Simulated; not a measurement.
**TePb: equation of state with RPBE+D3(BJ)**

TePb:

```xyz
2
Lattice="0.0000 3.2310 3.2310 3.2310 0.0000 3.2310 3.2310 3.2310 0.0000" Properties=species:S:1:pos:R:3 pbc="T T T"
Pb    0.0000    0.0000    0.0000
Te    3.2310    3.2310    3.2310
```

| Property | Result |
| --- | --- |
| Program | unnamed code |
| Task | equation of state |
| Functional | RPBE |
| Dispersion | D3(BJ) |
| Potentials or basis | built-in PAW |
| Cutoff | 420 eV |
| Density cutoff | 1680 eV |
| k mesh | 7 × 7 × 7 |
| Occupations | fermi-dirac, width 0.05 eV |
| Spin | no spin polarisation |

- Equilibrium volume: 28.98 Å³/atom (rough: see the caveat)
- Bulk modulus: 142 GPa (rough)

Energy against volume, from the lowest point:
```
volume (Å³/atom)  energy (meV/atom)
          31.706               0.00
          32.380              38.21
          33.055              79.02
          33.730             121.99
          34.404             166.62
          35.079             211.96
          35.753             255.67
```

All runs of the series together: 8 s on 2 threads of Arm Neoverse V1 (shared host).

Caveat: the potentials were made for another functional, which shifts forces and pressure; the fit is doubtful: noisy points or a state that changes with volume; this odd mesh misses L, where the gap lies, so gap, dielectric constants and Born charges aren't listed; the minimum lies near or beyond the end of the volumes run. Spin-orbit coupling is left out, which matters for the levels of Pb, Te.
